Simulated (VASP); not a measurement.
# MgO2 (R-3m) in VASP: a series of runs

Runs on MgO2. Level: r2SCAN. Tasks: single point.

Everything below comes from runs of VASP 6.6.1. Logs are shortened: lines on timing, memory, paths and dates and some standing lists are left out, and cuts for length are marked.

## Step 1: The structure

It takes space group R-3m (No. 166, trigonal). Conventional cell: a = 3.210 Å, b = 3.210 Å, c = 10.482 Å, α = 90.00°, β = 90.00°, γ = 120.00°. Around Mg (site symmetry -3m) lie 6 O at 2.11 Å. O (site symmetry 3m) is surrounded by 1 O at 1.49 Å.

The cell comes from a database or a generator and needn't be the stable form of this composition.

## Step 2: Single point, r2SCAN

File INCAR:

```
SYSTEM = MgO2
PREC = Accurate
ENCUT = 460
EDIFF = 1E-6
ISMEAR = 0
SIGMA = 0.01
LREAL = .FALSE.
LASPH = .TRUE.
NELM = 100
ALGO = Normal
ISIF = 2
LWAVE = .FALSE.
LCHARG = .FALSE.
METAGGA = R2SCAN
LMIXTAU = .TRUE.
NBANDS = 14
ADDGRID = .FALSE.
```

File KPOINTS:

```
Automatic mesh
0
G
  4 4 4
  0 0 0
```

File POSCAR:

```
MgO2
1.0
    1.6047610160      0.9265092046      3.4939788749
   -1.6047610160      0.9265092046      3.4939788749
    0.0000000000     -1.8530184092      3.4939788749
Mg O
1 2
Direct
   -0.0073000000      0.0008120000      0.0133860000
    0.5677670000      0.5546040000      0.5878110000
    0.4081100000      0.4159990000      0.4336070000
```

Potentials or basis: VASP PAW PBE potentials, release 64 (Mg, O).

Command:

```console
$ cat potpaw_PBE.64/Mg/POTCAR potpaw_PBE.64/O/POTCAR > POTCAR
$ mpirun -np 1 vasp_std > vasp.out
```

OUTCAR:

```text
SYSTEM = MgO2
   PREC = Accurate
   ENCUT = 460
   EDIFF = 1E-6
   ISMEAR = 0
   LREAL = .FALSE.
   LASPH = .TRUE.
   NELM = 100
   ISIF = 2
   METAGGA = R2SCAN

 Found     36 irreducible k-points:

 Following reciprocal coordinates:
            Coordinates               Weight
  0.000000  0.000000  0.000000      1.000000
  0.250000 -0.000000  0.000000      2.000000
 -0.000000  0.250000  0.000000      2.000000
  0.000000  0.000000  0.250000      2.000000
  0.500000 -0.000000  0.000000      1.000000
 -0.000000  0.500000  0.000000      1.000000
   k-points           NKPTS =     36   k-points in BZ     NKDIM =     36   number of bands    NBANDS=     14
   number of dos      NEDOS =    301   number of ions     NIONS =      3
   total plane-waves  NPLWV =  21952
   dimension x,y,z NGX =    28 NGY =   28 NGZ =   28
   dimension x,y,z NGXF=    56 NGYF=   56 NGZF=   56
   ions per type =               1   2
   NGX,Y,Z   is equivalent  to a cutoff of  11.77, 11.77, 11.77 a.u.
   NGXF,Y,Z  is equivalent  to a cutoff of  23.54, 23.54, 23.54 a.u.
 SYSTEM =  MgO2
   PREC   = accura    normal or accurate (medium, high low for compatibility)
   ISTART =      0    job   : 0-new  1-cont  2-samecut
   ICHARG =      2    charge: 1-file 2-atom 10-const
   ISPIN  =      1    spin polarized calculation?
   LNONCOLLINEAR =      F non collinear calculations
   LSORBIT =      F    spin-orbit coupling
   LASPH  =      T    aspherical Exc in radial PAW
   ENCUT  =  460.0 eV  33.81 Ry    5.81 a.u.   6.92  6.92  6.92*2*pi/ulx,y,z
   NELM   =    100;   NELMIN=  2; NELMDL= -5     # of ELM steps
   EDIFF  = 0.1E-05   stopping-criterion for ELM
   LREAL  =      F    real-space projection
   EDIFFG = 0.1E-04   stopping-criterion for IOM
   NSW    =      0    number of steps for IOM
   IBRION =     -1    ionic relax: 0-MD 1-quasi-New 2-CG
   NFREE  =      0    steps in history (QN), initial steepest desc. (CG)
   ISIF   =      2    stress and relaxation
   ISYM   =      2    0-nonsym 1-usesym 2-fastsym
   POTIM  = 0.5000    time-step for ionic-motion
   TEBEG  =    0.0;   TEEND  =   0.0 temperature during run
   PSTRESS=    0.0 pullay stress
   NELECT =      14.0000    total number of electrons
   NUPDOWN=      -1.0000    fix difference up-down
   EMIN   =  10.00;   EMAX   =-10.00  energy-range for DOS
   EFERMI =   0.00;   METHOD = LEGACY
   ISMEAR =     0;   SIGMA  =   0.01  broadening in eV -4-tet -1-fermi 0-gaus
   EFERMI_NEDOS =   21; number of points for ismear=-14 and -15
   IALGO  =     38    algorithm
   IMIX   =      4    mixing-type and parameters
     AMIX     =   0.40;   BMIX     =  1.00
     AMIX_MAG =   1.60;   BMIX_MAG =  1.00
  volume/ion in A,a.u.               =      10.39        70.11
  Fermi-wavevector in a.u.,A,eV,Ry     =   1.253739  2.369222 21.386457  1.571860
  Thomas-Fermi vector in A             =   2.387577
   LORBIT       =      0    0 simple, 1 ext, 2 COOP (PROOUT), +10 PAW based schemes
   METAGGA = R2SCAN    functional components
   LHFCALC =     F    Hartree Fock is set to
   AEXX    =    0.0000 exact exchange contribution
   IVDW    =     0    specifies the selected vdW correction
   LEPSILON=     F    determine dielectric tensor
   LRPA    =     F    only Hartree local field effects (RPA)
 non-spin polarized calculation
 Gauss-broadening in eV      SIGMA  =   0.01
  energy-cutoff  :      460.00
  volume of cell :       31.17
 maximum number of plane-waves:       715
   NGX = 13   NGY = 13   NGZ = 13

 number of electron      14.0000001 magnetization

 Free energy of the ion-electron system (eV)
  ---------------------------------------------------
  ext. energy  EPLUGINS =         0.00000000
  ---------------------------------------------------
  free energy    TOTEN  =       -21.44469292 eV

  energy without entropy =      -21.44469292  energy(sigma->0) =      -21.44469292

 E-fermi :   2.0421     XC(G=0): -10.7688

 val. band max:        1.8921625734   @ k =   0.5000   0.5000   0.5000
 cond. band min:       4.1070521549   @ k =   0.5000   0.5000   0.5000
 fundamental gap:      2.2148895814
 Fermi energy:         2.0421194142

 k-point     1 :       0.0000    0.0000    0.0000
  band No.  band energies     occupation
      1     -19.4657      2.00000
      2     -13.6526      2.00000
      3      -4.9848      2.00000
      4      -0.9543      2.00000
      5      -0.9108      2.00000
      6       0.9386      2.00000
      7       0.9574      2.00000
      8       6.4340      0.00000
      9       7.5338      0.00000
     10      15.2122      0.00000
     11      18.0115      0.00000
     12      18.1912      0.00000
     13      18.2347      0.00000
     14      19.8981      0.00000

 k-point     2 :       0.2500   -0.0000    0.0000
  band No.  band energies     occupation
      1     -19.1838      2.00000
      2     -13.8277      2.00000
      3      -4.6166      2.00000
      4      -2.3099      2.00000
      5      -1.1074      2.00000
      6       0.7183      2.00000
      7       0.7524      2.00000
      8       6.1979      0.00000
      9       9.6320      0.00000
     10      15.0112      0.00000
     11      15.7291      0.00000
     12      18.1103      0.00000
     13      18.6099      0.00000
     14      19.6519      0.00000

 k-point     3 :      -0.0000    0.2500    0.0000
  band No.  band energies     occupation
      1     -19.1914      2.00000
      2     -13.7977      2.00000
      3      -4.6662      2.00000
      4      -2.3898      2.00000
      5      -1.0776      2.00000
      6       0.7195      2.00000
      7       0.8103      2.00000
      8       6.2591      0.00000
      9       9.6572      0.00000
     10      14.9482      0.00000
     11      15.7715      0.00000
     12      18.1990      0.00000
     13      18.4161      0.00000
     14      19.7622      0.00000

 k-point     4 :       0.0000    0.0000    0.2500
  band No.  band energies     occupation
      1     -19.1858      2.00000
      2     -13.8195      2.00000
      3      -4.6304      2.00000
      4      -2.3327      2.00000
      5      -1.0970      2.00000
      6       0.7175      2.00000
      7       0.7693      2.00000
      8       6.2156      0.00000
      9       9.6379      0.00000
     10      14.9944      0.00000
     11      15.7329      0.00000
     12      18.1343      0.00000
     13      18.5528      0.00000
     14      19.6869      0.00000

 k-point     5 :       0.5000   -0.0000    0.0000
  band No.  band energies     occupation
      1     -18.8749      2.00000
      2     -14.0195      2.00000
      3      -4.0574      2.00000
      4      -3.6865      2.00000
      5      -1.2546      2.00000
      6       0.4937      2.00000
      7       0.7972      2.00000
      8       5.7763      0.00000
      9      11.7390      0.00000
     10      13.5181      0.00000
     11      15.5753      0.00000
     12      17.8146      0.00000
     13      18.3580      0.00000
     14      21.0629      0.00000

 k-point     6 :      -0.0000    0.5000    0.0000
  band No.  band energies     occupation
      1     -18.8930      2.00000
      2     -13.9557      2.00000
      3      -4.1682      2.00000
      4      -3.7817      2.00000
      5      -1.2313      2.00000
      6       0.5030      2.00000
      7       0.8762      2.00000
      8       5.9303      0.00000
      9      11.7403      0.00000
     10      13.5391      0.00000
     11      15.6088      0.00000
     12      17.9352      0.00000
     13      18.0247      0.00000
     14      21.0225      0.00000

 [... further k-points ...]

------------------------ aborting loop because EDIFF is reached ----------------------------------------

  FORCE on cell =-STRESS in cart. coord.  units (eV):
  Direction    XX          YY          ZZ          XY          YZ          ZX
  --------------------------------------------------------------------------------------
  -------------------------------------------------------------------------------------
  Total       -0.6897704     -0.7075899     -3.1086579     -0.1095245      0.0009020      0.0378573
  in kB      -35.4554933    -36.3714469   -159.7908442     -5.6297625      0.0463639      1.9459340
  external PRESSURE =     -77.2059281 kB  Pullay stress =       0.0000000 kB

 VOLUME and BASIS-vectors are now :
 -----------------------------------------------------------------------------
  energy-cutoff  :      460.00
  volume of cell :       31.17
      direct lattice vectors                 reciprocal lattice vectors
     1.604761016  0.926509205  3.493978875     0.311572873  0.179886682  0.095402218
    -1.604761016  0.926509205  3.493978875    -0.311572873  0.179886682  0.095402218
     0.000000000 -1.853018409  3.493978875     0.000000000 -0.359773364  0.095402218

 POSITION                                       TOTAL-FORCE (eV/Angst)
 -----------------------------------------------------------------------------------
      1.59174      0.89569      3.51808         0.124776     -0.119536     -0.510962
      0.02112     -0.04934      5.97534        -0.178625      0.084039     -1.530991
     -0.01266     -0.03994      4.39443         0.053849      0.035497      2.041954
 -----------------------------------------------------------------------------------
    total drift:                               -0.001764      0.003680      0.003614

  FREE ENERGIE OF THE ION-ELECTRON SYSTEM (eV)
  ---------------------------------------------------
  free  energy   TOTEN  =       -21.4446929156 eV

  energy  without entropy=      -21.4446929156  energy(sigma->0) =      -21.44469292
```

Wall time 43 s (1 thread of Intel Xeon 6975P-C (Granite Rapids), shared host); peak memory 0.16 GiB.

These settings aren't checked as converged: the numbers below hold their error.

What came out:

| Property | Result |
| --- | --- |
| Free energy | -21.4447 eV |
| Pressure | -7.7 GPa |
| Largest force | 2.043 eV/Å |
| Band gap on the k mesh | 2.21 eV, direct |

Caveat: the k mesh is coarse (spacing up to 0.58 Å⁻¹), so the values aren't converged; the cutoff is under 1.25 times the usual one of these potentials, so pressure, stress and relaxed cells hold a basis-set (Pulay) error; the PAW data sets were made with another functional, which shifts forces and pressure a little.

## Step 3: Single point, r2SCAN

INCAR, as its differences from that of step 2:

```diff
@@ -1,3 +1,3 @@
 SYSTEM = MgO2
-PREC = Accurate
+PREC = Low
 ENCUT = 460
@@ -5,3 +5,3 @@
 ISMEAR = 0
-SIGMA = 0.01
+SIGMA = 0.05
 LREAL = .FALSE.
```

KPOINTS is that of step 2.

File POSCAR:

```
MgO2
1.0
    1.6047610160      0.9265092046      3.4939788749
   -1.6047610160      0.9265092046      3.4939788749
    0.0000000000     -1.8530184092      3.4939788749
Mg O
1 2
Direct
    0.0000000000      0.0000000000      0.0000000000
    0.5712140000      0.5712140000      0.5712140000
    0.4287860000      0.4287860000      0.4287860000
```

Potentials or basis: VASP PAW PBE potentials, release 64 (Mg, O).

Command:

```console
$ cat potpaw_PBE.64/Mg/POTCAR potpaw_PBE.64/O/POTCAR > POTCAR
$ mpirun -np 1 vasp_std > vasp.out
```

Run time: 10 s. Hardware: 1 thread of Intel Xeon 6975P-C (Granite Rapids), shared host; peak memory 0.11 GiB.

The run converged, but some of its settings lie outside the range that counts as converged, so its numbers aren't taken as properties of the crystal.

What came out:

```
Free energy            : -21.5528 eV
Pressure               : -6.7 GPa
Largest force          : 0.051 eV/Å
Band gap on the k mesh : 2.92 eV, direct
```

Caveat: the k mesh is coarse (spacing up to 0.58 Å⁻¹), so the values aren't converged; the cutoff is under 1.25 times the usual one of these potentials, so pressure, stress and relaxed cells hold a basis-set (Pulay) error; the PAW data sets were made with another functional, which shifts forces and pressure a little.

## Step 4: Single point, r2SCAN

INCAR is that of step 3.

KPOINTS is that of step 3.

File POSCAR:

```
MgO2
1.0
    1.6047610160      0.9265092046      3.4939788749
   -1.6047610160      0.9265092046      3.4939788749
    0.0000000000     -1.8530184092      3.4939788749
Mg O
1 2
Direct
   -0.0073000000      0.0008120000      0.0133860000
    0.5677670000      0.5546040000      0.5878110000
    0.4081100000      0.4159990000      0.4336070000
```

Command:

```console
$ cat potpaw_PBE.64/Mg/POTCAR potpaw_PBE.64/O/POTCAR > POTCAR
$ mpirun -np 1 vasp_std > vasp.out
```

It took 19 s on 1 thread of Intel Xeon 6975P-C (Granite Rapids), shared host; peak memory 0.11 GiB.

The run converged, but some of its settings lie outside the range that counts as converged, so its numbers aren't taken as properties of the crystal.

What came out:

```yaml
Free_energy: -21.4459 eV
Pressure: -7.7 GPa
Largest_force: 2.037 eV/Å
Band_gap_on_the_k_mesh: 2.21 eV, direct
```

Caveat: the k mesh is coarse (spacing up to 0.58 Å⁻¹), so the values aren't converged; the cutoff is under 1.25 times the usual one of these potentials, so pressure, stress and relaxed cells hold a basis-set (Pulay) error; the PAW data sets were made with another functional, which shifts forces and pressure a little.

## Step 5: For comparison

An earlier run on the cell as given: functional PBEsol; potentials or basis VASP PAW PBE potentials, release 64 (Mg, O); cutoff 520 eV; k mesh 10 × 10 × 10; occupations fermi-dirac, width 0.05 eV; no spin polarisation.

- Pressure: -5.0 GPa
- Largest force: 0.122 eV/Å
- Band gap on the k mesh: 2.21 eV, direct
